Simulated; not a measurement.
COS on several surfaces: where does it stick?

Plane-wave DFT, PBE+D3(BJ), scalar-relativistic PAW potentials, cutoff 420 eV, no spin-orbit coupling; no spin polarisation. One COS on the relaxed slab of each surface, relaxed from 2 to 3 starts; the lowest end is kept. E_ads counts from the clean slab and the free molecule, negative is bound, no zero-point or thermal terms.

| surface | area per molecule (Å²) | slab thickness (Å) |
| --- | --- | --- |
| Ti (Fm-3m)(111), top plane Ti | 28 | 4.7 |
| ZnS (F-43m)(110), top plane ZnS | 41 | 5.7 |
| Ir (Fm-3m)(100), top plane Ir | 29 | 5.8 |
| W (Im-3m)(100), top plane W | 40 | 6.3 |
| PtSe₂ (P-3m1)(001), top plane Se | 49 | 2.6 |

Task: Order the surfaces by binding, and say what becomes of the molecule.

Result:
| surface | E_ads (eV) | ends as | lowest atom over the slab (Å) |
| --- | --- | --- | --- |
| W (Im-3m)(100), top plane W | -7.38 | CO + S | 0.69 |
| Ti (Fm-3m)(111), top plane Ti | -7.05 | CS + O | 0.68 |
| Ir (Fm-3m)(100), top plane Ir | -4.69 | CO + S | 1.34 |
| ZnS (F-43m)(110), top plane ZnS | -0.46 | one piece | 1.87 |
| PtSe₂ (P-3m1)(001), top plane Se | -0.28 | one piece | 3.06 |

Task: What does that mean for selective growth or etching at 600 K?

Result: Where it stays in one piece the residence time is τ = 10⁻¹³ s × exp(−E_ads/k_BT): ZnS (F-43m)(110), top plane ZnS 10^-9 s, PtSe₂ (P-3m1)(001), top plane Se 10^-11 s. Where it came apart without a barrier in the relaxation, the energy is that of a reaction, and the way back is recombination. The spread of 7.10 eV between the strongest and the weakest surface is 137 k_BT, which favours W (Im-3m)(100), top plane W. Selectivity in a process also hangs on barriers, coverage, defects and the groups that really cover the surface; few starts were tried, so lower ends can exist.

Spin-orbit coupling, left out, matters for the members with heavy elements. Spin was left out for Ti (Fm-3m)(111), top plane Ti, Ir (Fm-3m)(100), top plane Ir, W (Im-3m)(100), top plane W, where a magnetic state may lie lower. Slabs are thin, meshes coarse (errors of a tenth or two of an eV), and their faces ideal or simply closed, not reconstructed as in a reactor.

Cost: about 720 core-minutes for the runs cited, on Arm Neoverse N1, Arm Neoverse V1, Intel Xeon Processor @ 2.50GHz (Skylake/Cascade Lake) and other processors (shared hosts).